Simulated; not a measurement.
ZrS2: the effect of functional

Crystal: ZrS2.

```xyz
3
Lattice="3.6415 0.0000 0.0000 -1.8207 3.1536 0.0000 0.0000 0.0000 5.9594" Properties=species:S:1:pos:R:3 pbc="T T T"
Zr    0.0000    0.0000    0.0000
S     0.0000    2.1024    1.4178
S     1.8207    1.0512    4.5416
```

The cell is a database's computed one.

The cell isn't the ideal one: volume scaled by 0.96.

Alike in all runs:

```yaml
Program: an electronic-structure code
Task: single point
Potentials_or_basis: all-electron LAPW, scalar-relativistic
Cutoff: 206 eV (chosen from the basis error)
Basis_error_allowed: 0.002 eV/atom
k_mesh: 8 × 8 × 5
Occupations: fermi-dirac, width 0.05 eV
Spin: no spin polarisation
```

Question: One run gave: gap on the mesh 1.34 eV; pressure 4.2 GPa; largest force 0.49 eV/Å. Which functional did it use?
A. PBEsol
B. r2SCAN
C. LDA

Answer: B.

```csv
functional,gap on the mesh (eV),pressure (GPa),largest force (eV/Å)
LDA,0.91,-0.9,0.18
PBEsol,0.96,1.2,0.33
r2SCAN,1.34,4.2,0.49
```

Caveats: an odd mesh through Γ misses points on the zone boundary, where band edges often lie; this functional lacks dispersion, which binds the layers, so the pressure and a relaxed spacing across them are unreliable (some runs).

Wall time of the runs with 3 atoms in the input: LDA single point, 8.2 s; PBEsol single point, 8.6 s; r2SCAN single point, 10 s. They ran on 2 threads of Arm Neoverse V1. Each time covers all that its run computed. The hosts were shared, and the program was a development build.
